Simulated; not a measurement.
AlAs, DFT, PBEsol, all-electron LAPW, scalar-relativistic, run on 1 thread of Arm Neoverse V1 on a shared host.

The cell is COD entry 1540257, as deposited and not checked against the literature; nothing was relaxed. The listed cell was then made from it by scaling, straining or moving an atom.

Command: `dft run input.yaml --threads 1 --pin off --max-ram 3072MiB --backend cpu --events-out ev --progress --plain --runs-dir out`

```yaml
crystal:
  lattice:
    - [0.0, 2.802096, 2.8304]
    - [2.802096, 0.0, 2.8304]
    - [2.802096, 2.802096, 0.0]
  atoms:
    - { symbol: Al, position: [0.0, 0.0, 0.0] }
    - { symbol: As, position: [0.75, 0.75, 0.75] }
kpoints:
  mp_grid: { grid: [10, 10, 10] }
  band_path:
    path:
      - [0.0, 0.0, 0.0]
      - [0.5, 0.0, 0.5]
      - [0.75, 0.25, 0.5]
      - [0.5, 0.5, 0.5]
      - [0.0, 0.0, 0.0]
      - [0.5, 0.5, 0.0]
      - [0.6274875, 0.6274875, 0.254975]
      - [0.3725125, 0.3725125, 0.745025]
      - [0.0, 0.0, 0.0]
    npoints: 5
scf:
  occupations: { method: fermi_dirac, width: 0.05 }
hamiltonian:
  xc: pbesol
  pseudopotentials: { kind: all_electron, lapw: { basis_error: 0.0005 } }
output:
  forces: true
  stress: true
  eigenvalues: true
```

(1) How large is the problem that the program sets up?

(2) About how long does it take, and how much memory does it use?

## Answers

(1) 102 irreducible k-points, 531 plane waves at Γ, 21 bands.

(2) 42 s of wall time for 7 SCF iterations, with a peak of 0.4 GiB. Times on shared machines scatter by tens of per cent.
